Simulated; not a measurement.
Crystal: TiPd.

```
Pd Ti
1.0
     2.81471    0.00000    0.00000
     0.00000    2.81471    0.00000
     0.00000    0.00000    3.86576
Pd Ti
1 1
Direct
  0.50000 0.50000 0.50000
  0.00000 0.00000 0.00000
```

The cell comes from a database or a generator and needn't be the stable form of this composition.

```yaml
Program: an electronic-structure code
Task: relaxation of cell and atoms
Functional: LDA
Potentials_or_basis: built-in PAW
Cutoff: "420 eV (not typed: the program's choice for these potentials)"
k_mesh: 9 × 9 × 7
Occupations: fermi-dirac, width 0.05 eV
Spin: no spin polarisation
```

At the start: volume 15.31 Å³/atom.

Problem. How do energy, volume and symmetry change on relaxing?

Solution. It ends after 6 steps and the volume is 14.51 Å³/atom (-5.2 %); space group P4/mmm (No. 123, to 0.05 Å).

The path:
```csv
step,energy change (eV),largest force (eV/Å),volume (Å³)
1,0.0000,0.0000,30.63
2,-0.0068,0.0000,27.67
3,-0.0479,0.0000,29.16
4,-0.0483,0.0000,29.03
5,-0.0483,0.0000,29.02
6,-0.0479,0.0000,29.02
```

Final structure:
```
Pd Ti
1.0
     2.76503    0.00000    0.00000
     0.00000    2.76503    0.00000
     0.00000    0.00000    3.79618
Pd Ti
1 1
Direct
  0.50000 0.50000 0.50000
  0.00000 0.00000 0.00000
```

Caveat: the plane-wave basis is chosen anew once the cell has moved, so the energies of steps on either side of that aren't comparable; the PAW data sets come from PBE, with cores solved anew for the run's functional, which leaves a small shift of forces and pressure.

Cost: the LDA cell relaxation behind this (2 atoms in its input) took 6.5 s (wall time) on 2 threads of Arm Neoverse V1, with a peak memory of 0.33 GiB. The command was `dft run input.yaml --threads 2 --pin off --max-ram 5632MiB --backend cpu --events-out ev --progress --plain --runs-dir out`. The host was shared, so the time is rough. The program was a development build.
